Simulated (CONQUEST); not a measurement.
# TiSe2 (P-3m1) in CONQUEST: notebook

The runs below take TiSe2 through equation of state, with PBE.

The COD entry that gives the cell may itself be a prediction, so a difference from it is no test against experiment.

All numbers are computed with CONQUEST 1.3; they aren't measurements. Logs are shortened: lines on timing, memory, paths and dates and some standing lists are left out, and cuts for length are marked.

## Step 1: The crystal as given

Symmetry: P-3m1, No. 164, trigonal system. Conventional cell: a = 3.536 Å, b = 3.536 Å, c = 6.004 Å, α = 90.00°, β = 90.00°, γ = 120.00°. Around Se (site symmetry 3m) lie 3 Ti at 2.55 Å. Ti (site symmetry -3m) has 6 Se at 2.55 Å as nearest neighbours.

## Step 2: Equation of state, PBE, 20.37 Å³/atom (volume scaled by 0.94)

Conquest_input

```
IO.Title TiSe2
IO.Coordinates coords.dat
IO.FractionalAtomicCoords T
IO.Iprint 2
IO.Iprint_init 1
General.NumberOfSpecies 2
General.PseudopotentialType hamann
AtomMove.TypeOfRun static
AtomMove.FullStress T
Grid.PointsAlongX 40
Grid.PointsAlongY 64
Grid.PointsAlongZ 64
DM.SolutionMethod diagon
Diag.MPMesh T
Diag.GammaCentred T
Diag.MPMeshX 8
Diag.MPMeshY 5
Diag.MPMeshZ 5
Diag.kT 0.00183747
minE.SCTolerance 1e-6
SC.MaxIters 100
IO.AtomChargeOutput T
%block ChemicalSpeciesLabel
1 78.960 Se
2 47.880 Ti
%endblock
```

coords.dat

```
    6.5456644939     0.0000000000     0.0000000000
    0.0000000000    11.1143013636     0.0000000000
    0.0000000000     0.0000000000    11.3374234736
6
  0.0000000000   0.7448000000   0.3333333330 1 T T T
  0.5000000000   0.7448000000   0.8333333330 1 T T T
  0.0000000000   0.2552000000   0.6666666670 1 T T T
  0.5000000000   0.2552000000   0.1666666670 1 T T T
  0.0000000000   0.0000000000   0.0000000000 2 T T T
  0.5000000000   0.0000000000   0.5000000000 2 T T T
```

Potentials or basis: PseudoDojo NC PBE, SZP, grid of 40 × 64 × 64 points.

The run is started by

```console
$ Conquest
```

Log:

```text
Simulation cell dimensions:     6.5457 a0 x    11.1143 a0 x    11.3374 a0

      Atomic coordinates (a0)
         Atom         X         Y         Z  Species
            1    0.0000    8.2779    3.7791        1
            2    3.2728    8.2779    9.4479        1
            3    0.0000    2.8364    7.5583        1
            4    3.2728    2.8364    1.8896        1
            5    0.0000    0.0000    0.0000        2
            6    3.2728    0.0000    5.6687        2

         Monkhorst-Pack mesh:   8 x   5 x   5 gamma-centred
        This calculation includes non-local pseudopotentials,
         with a maximum core radius of      8.22691935

    Job title: TiSe2
    Job to be run: static calculation

[... 5 lines left out ...]
      Using Fermi-Dirac smearing

    Integration grid size:     40 x   64 x   64

    Integration grid spacing:  0.164 a0 x 0.174 a0 x 0.177 a0

    Number of species:  2
    --------------------------------------------------------
    |   #  mass (au)  Charge (e)  SF Rad (a0)  NSF  Label  |
    --------------------------------------------------------
    |   1     78.960      16.000        6.554   14  Se     |
    |   2     47.880      12.000        8.503   13  Ti     |
    --------------------------------------------------------
          SCF tolerance:                 0.00000100
          SCF iterations:               100

    The functional used will be GGA PBE96

           radial cut-off to be used is taken to be max PAO cut-off radius for this species:    6.366323

           greatest ang. mom. for making density from PAOs:  2

           radial cut-off to be used is taken to be max PAO cut-off radius for this species:    8.226919

           greatest ang. mom. for making density from PAOs:  2
    Minimum blocs/proc is     2560. Maximum blocs/proc is     2560
    set_atom_dens: In set_atomic_density, electrons :      88.000000000000
 matrix_size & matrix_size_padH =           82          82

    Screened ion int: energy:    -459.892480883754 Ha

    new_SC_potl: Starting.  Tolerance:  0.10000E-05

    PulayMixSC: Starting Pulay mixing, A_up =  0.500 A_dn =  0.500
    PulayMixSC: Spin non-polarised calculation.
          Harris-Foulkes Energy            :      -603.829992384771685 Ha
          GroundState Energy (E-(1/2)TS)   :      -603.830190684099648 Ha
          Free Energy (E-TS)               :      -603.830388983427724 Ha
          DFT Total Energy                 :      -603.776787732755679 Ha
          Total number of electrons        :        88.000000000001805
    PulayMixSC: Pulay iteration     1 residual:              0.15007E-02
          Harris-Foulkes Energy            :      -603.844021203900411 Ha
          GroundState Energy (E-(1/2)TS)   :      -603.844425667342421 Ha
          Free Energy (E-TS)               :      -603.844830130784430 Ha
          DFT Total Energy                 :      -603.545873665891577 Ha
          Total number of electrons        :        88.000026114338098
    PulayMixSC: Pulay iteration     2 residual:              0.19899E-02
          Harris-Foulkes Energy            :      -603.833096661797754 Ha
          GroundState Energy (E-(1/2)TS)   :      -603.833260352223306 Ha
          Free Energy (E-TS)               :      -603.833424042648744 Ha
          DFT Total Energy                 :      -603.687395628964396 Ha
          Total number of electrons        :        88.000031975050518
    PulayMixSC: Pulay iteration     3 residual:              0.13647E-02
          Harris-Foulkes Energy            :      -603.814845056013496 Ha
          GroundState Energy (E-(1/2)TS)   :      -603.815054525534606 Ha
          Free Energy (E-TS)               :      -603.815263995055716 Ha
          DFT Total Energy                 :      -603.800050821087325 Ha
          Total number of electrons        :        88.000047668442733
    PulayMixSC: Pulay iteration     4 residual:              0.39933E-03
          Harris-Foulkes Energy            :      -603.812920708049546 Ha
          GroundState Energy (E-(1/2)TS)   :      -603.813131805768421 Ha
          Free Energy (E-TS)               :      -603.813342903487182 Ha
          DFT Total Energy                 :      -603.812862045837164 Ha
          Total number of electrons        :        88.000053654420000
    PulayMixSC: Pulay iteration     5 residual:              0.34397E-04
          Harris-Foulkes Energy            :      -603.812910245324929 Ha
          GroundState Energy (E-(1/2)TS)   :      -603.813122424137532 Ha
          Free Energy (E-TS)               :      -603.813334602950022 Ha
          DFT Total Energy                 :      -603.812908808111615 Ha
          Total number of electrons        :        88.000053515854177
    PulayMixSC: Pulay iteration     6 residual:              0.64403E-05
          Harris-Foulkes Energy            :      -603.812910068701513 Ha
          GroundState Energy (E-(1/2)TS)   :      -603.813122179421043 Ha
          Free Energy (E-TS)               :      -603.813334290140574 Ha
          DFT Total Energy                 :      -603.812909997497854 Ha
          Total number of electrons        :        88.000054113626973
    PulayMixSC: Pulay iteration     7 residual:              0.11053E-05
          Harris-Foulkes Energy            :      -603.812910083821293 Ha
          GroundState Energy (E-(1/2)TS)   :      -603.813122155784754 Ha
          Free Energy (E-TS)               :      -603.813334227748214 Ha
          DFT Total Energy                 :      -603.812910081060409 Ha
          Total number of electrons        :        88.000054034023151
    PulayMixSC: Pulay iteration     8 residual:              0.21271E-06
    PulayMixSC: Reached SCF tolerance of  0.21271E-06 after      8 iterations
      | Number of electrons      =        88.000054
      |* band energy as 2Tr[K.H] =      -117.760075921503443 Ha
      |  screened ion-ion energy =      -459.892480883754047 Ha
      |  Ha correction           =         0.574250637640512 Ha
      |  XC correction           =       -26.734602092923378 Ha
      | GS Energy as E-(1/2)TS   =      -603.813122155784754 Ha
      | Free Energy as E-TS      =      -603.813334227748214 Ha
      |* Harris-Foulkes energy   =      -603.812910083821293 Ha
      |* DFT total energy        =      -603.812910081060409 Ha
      |  estimated accuracy      =        -0.000000002760885 Ha

    force: Forces on atoms (Ha/a0)
    force:  Atom   X              Y              Z
    force:     1  -0.0000000000  -0.0200019749   0.0004099048
    force:     2  -0.0000000000  -0.0200019749   0.0004099048
    force:     3  -0.0000000000   0.0200019749  -0.0004099048
    force:     4  -0.0000000000   0.0200019749  -0.0004099048
    force:     5  -0.0000000000   0.0000000000  -0.0000000000
    force:     6  -0.0000000000   0.0000000000   0.0000000000

    force: Maximum force :        0.02000197(Ha/a0) on atom         4 in y direction
    force: Force Residual:        0.01633497 Ha/a0
    force: Total stress:         -9.37977148     0.00000000     0.00000000 GPa
                             0.00000000   -10.19721596    -0.03146650
                             0.00000000    -0.03146650    -9.14985541
    force: Average pressure:      9.57561428 GPa

    force: Finished force
    get_E_and_F: Change in energy during last step of electronic optimisation: -0.15120E-07

    BIBLIOGRAPHY: Please consider citing the following references in the conquest.bib file

    CONQUEST:         Bowler2002pt, Miyazaki2004, Nakata2020
    Basis:            Bowler2019
    DM:               Bowler:2006xr
    Pseudopotentials: Hamann2013, Bowler2019
    XC functional:    Perdew1996
```

Run time: 88 s. Hardware: 1 thread of Intel Xeon Platinum 8375C at 2.90GHz (Ice Lake), shared host; peak memory 1 GiB.

Results:

```yaml
Free_energy: -16430.5979 eV
Pressure: 9.6 GPa
Largest_force: 1.029 eV/Å
Band_gap_on_the_k_mesh: none (metal or under the smearing width)
Mulliken_charges: Se -0.32; Ti +0.63 e
```

Caveat: the atomic basis is small; Mulliken charges move with the basis; this functional lacks dispersion, which binds the layers, so the pressure and a relaxed spacing across them are unreliable; the basis of atomic orbitals isn't converged, which shifts pressures, moduli and gaps; forces of over 1 eV/Å show positions far from the minimum, so gaps and moduli don't describe the material at rest.

## Step 3: Equation of state, PBE, 20.80 Å³/atom (volume scaled by 0.96)

Conquest_input is that of step 2.

Edit coords.dat of step 2 so:

```diff
@@ -1,4 +1,4 @@
-    6.5456644939     0.0000000000     0.0000000000
-    0.0000000000    11.1143013636     0.0000000000
-    0.0000000000     0.0000000000    11.3374234736
+    6.5917622415     0.0000000000     0.0000000000
+    0.0000000000    11.1925736703     0.0000000000
+    0.0000000000     0.0000000000    11.4172671147
 6
```

Potentials or basis: PseudoDojo NC PBE, SZP, grid of 40 × 64 × 64 points.

The run is started by

```console
$ Conquest
```

Run time: 89 s. Hardware: 1 thread of Intel Xeon Platinum 8375C at 2.90GHz (Ice Lake), shared host; peak memory 1 GiB.

The run converged. Its results:

- Free energy: -16430.7320 eV
- Pressure: 7.0 GPa
- Largest force: 0.784 eV/Å
- Band gap on the k mesh: none (metal or under the smearing width)
- Mulliken charges: Se -0.31; Ti +0.63 e

Caveat: the atomic basis is small; Mulliken charges move with the basis; this functional lacks dispersion, which binds the layers, so the pressure and a relaxed spacing across them are unreliable; the basis of atomic orbitals isn't converged, which shifts pressures, moduli and gaps.

## Step 4: Equation of state, PBE, 21.24 Å³/atom (volume scaled by 0.98)

Conquest_input is that of step 3.

Edit coords.dat of step 3 so:

```diff
@@ -1,4 +1,4 @@
-    6.5917622415     0.0000000000     0.0000000000
-    0.0000000000    11.1925736703     0.0000000000
-    0.0000000000     0.0000000000    11.4172671147
+    6.6372241074     0.0000000000     0.0000000000
+    0.0000000000    11.2697662729     0.0000000000
+    0.0000000000     0.0000000000    11.4960093762
 6
```

The run is started by

```console
$ Conquest
```

Run time: 84 s. Hardware: 1 thread of Intel Xeon Platinum 8375C at 2.90GHz (Ice Lake), shared host; peak memory 1 GiB.

It converged, with:

```
Free energy            : -16430.8280 eV
Pressure               : 4.8 GPa
Largest force          : 0.562 eV/Å
Band gap on the k mesh : none (metal or under the smearing width)
Mulliken charges       : Se -0.31; Ti +0.62 e
```

Caveat: the atomic basis is small; Mulliken charges move with the basis; this functional lacks dispersion, which binds the layers, so the pressure and a relaxed spacing across them are unreliable; the basis of atomic orbitals isn't converged, which shifts pressures, moduli and gaps.

## Step 5: Equation of state, PBE, 21.67 Å³/atom

Conquest_input is that of step 4.

Edit coords.dat of step 4 so:

```diff
@@ -1,4 +1,4 @@
-    6.6372241074     0.0000000000     0.0000000000
-    0.0000000000    11.2697662729     0.0000000000
-    0.0000000000     0.0000000000    11.4960093762
+    6.6820715767     0.0000000000     0.0000000000
+    0.0000000000    11.3459156523     0.0000000000
+    0.0000000000     0.0000000000    11.5736874714
 6
```

The run is started by

```console
$ Conquest
```

It took 83 s on 1 thread of Intel Xeon Platinum 8375C at 2.90GHz (Ice Lake), shared host; peak memory 1 GiB.

Results (log left out):

- Free energy: -16430.8891 eV
- Pressure: 2.8 GPa
- Largest force: 0.349 eV/Å
- Band gap on the k mesh: none (metal or under the smearing width)
- Mulliken charges: Se -0.31; Ti +0.61 e

Caveat: the atomic basis is small; Mulliken charges move with the basis; this functional lacks dispersion, which binds the layers, so the pressure and a relaxed spacing across them are unreliable; the basis of atomic orbitals isn't converged, which shifts pressures, moduli and gaps.

## Step 6: Equation of state, PBE, 22.10 Å³/atom (volume scaled by 1.02)

Conquest_input is that of step 5.

Edit coords.dat of step 5 so:

```diff
@@ -1,4 +1,4 @@
-    6.6820715767     0.0000000000     0.0000000000
-    0.0000000000    11.3459156523     0.0000000000
-    0.0000000000     0.0000000000    11.5736874714
+    6.7263249960     0.0000000000     0.0000000000
+    0.0000000000    11.4210563563     0.0000000000
+    0.0000000000     0.0000000000    11.6503366420
 6
```

Potentials or basis: PseudoDojo NC PBE, SZP, grid of 40 × 64 × 64 points.

The run is started by

```console
$ Conquest
```

Wall time 83 s (1 thread of Intel Xeon Platinum 8375C at 2.90GHz (Ice Lake), shared host); peak memory 0.96 GiB.

It converged, with:

```
Free energy            : -16430.9190 eV
Pressure               : 0.9 GPa
Largest force          : 0.148 eV/Å
Band gap on the k mesh : none (metal or under the smearing width)
Mulliken charges       : Se -0.30; Ti +0.61 e
```

Caveat: the atomic basis is small; Mulliken charges move with the basis; this functional lacks dispersion, which binds the layers, so the pressure and a relaxed spacing across them are unreliable; the basis of atomic orbitals isn't converged, which shifts pressures, moduli and gaps.

## Step 7: Equation of state, PBE, 22.54 Å³/atom (volume scaled by 1.04)

Conquest_input is that of step 6.

Edit coords.dat of step 6 so:

```diff
@@ -1,4 +1,4 @@
-    6.7263249960     0.0000000000     0.0000000000
-    0.0000000000    11.4210563563     0.0000000000
-    0.0000000000     0.0000000000    11.6503366420
+    6.7700036549     0.0000000000     0.0000000000
+    0.0000000000    11.4952211380     0.0000000000
+    0.0000000000     0.0000000000    11.7259902986
 6
```

The run is started by

```console
$ Conquest
```

It took 82 s on 1 thread of Intel Xeon Platinum 8375C at 2.90GHz (Ice Lake), shared host; peak memory 0.94 GiB.

It converged, with:

| Quantity | Value |
| --- | --- |
| Free energy | -16430.9209 eV |
| Pressure | -0.6 GPa |
| Largest force | 0.036 eV/Å |
| Band gap on the k mesh | none (metal or under the smearing width) |
| Mulliken charges | Se -0.30; Ti +0.60 e |

Caveat: the atomic basis is small; Mulliken charges move with the basis; this functional lacks dispersion, which binds the layers, so the pressure and a relaxed spacing across them are unreliable; the basis of atomic orbitals isn't converged, which shifts pressures, moduli and gaps.

## Step 8: Equation of state, PBE, 22.97 Å³/atom (volume scaled by 1.06)

Conquest_input is that of step 7.

Edit coords.dat of step 7 so:

```diff
@@ -1,4 +1,4 @@
-    6.7700036549     0.0000000000     0.0000000000
-    0.0000000000    11.4952211380     0.0000000000
-    0.0000000000     0.0000000000    11.7259902986
+    6.8131258600     0.0000000000     0.0000000000
+    0.0000000000    11.5684410811     0.0000000000
+    0.0000000000     0.0000000000    11.8006801486
 6
```

The run is started by

```console
$ Conquest
```

Wall time 84 s (1 thread of Intel Xeon Platinum 8375C at 2.90GHz (Ice Lake), shared host); peak memory 0.94 GiB.

The run converged. Its results:

| Item | Value |
| --- | --- |
| Free energy | -16430.8980 eV |
| Pressure | -2.1 GPa |
| Largest force | 0.210 eV/Å |
| Band gap on the k mesh | none (metal or under the smearing width) |
| Mulliken charges | Se -0.30; Ti +0.60 e |

Caveat: the atomic basis is small; Mulliken charges move with the basis; this functional lacks dispersion, which binds the layers, so the pressure and a relaxed spacing across them are unreliable; the basis of atomic orbitals isn't converged, which shifts pressures, moduli and gaps.

## Step 9: Equation of state, PBE

Potentials or basis: PseudoDojo NC PBE, SZP, grid of 40 × 64 × 64 points.

No new run: the results of the series are fitted here.

What came out:

| Quantity | Value |
| --- | --- |
| Equilibrium volume | 22.35 Å³/atom |
| Bulk modulus at fixed shape and positions | 83 GPa |
| Pressure derivative of the bulk modulus | 4.5 |

Energy against volume, from the lowest point:
```csv
volume (Å³/atom),energy (meV/atom)
20.371,53.85
20.804,31.50
21.237,15.50
21.671,5.31
22.104,0.33
22.538,0.00
22.971,3.82
```

Caveat: the atomic basis is small; the cell was scaled at fixed shape and fractional positions, which overstates the stiffness of a crystal with free parameters, most of all of layers and chains; this functional lacks dispersion, which binds the layers, so the pressure and a relaxed spacing across them are unreliable; the basis of atomic orbitals isn't converged, which shifts pressures, moduli and gaps.
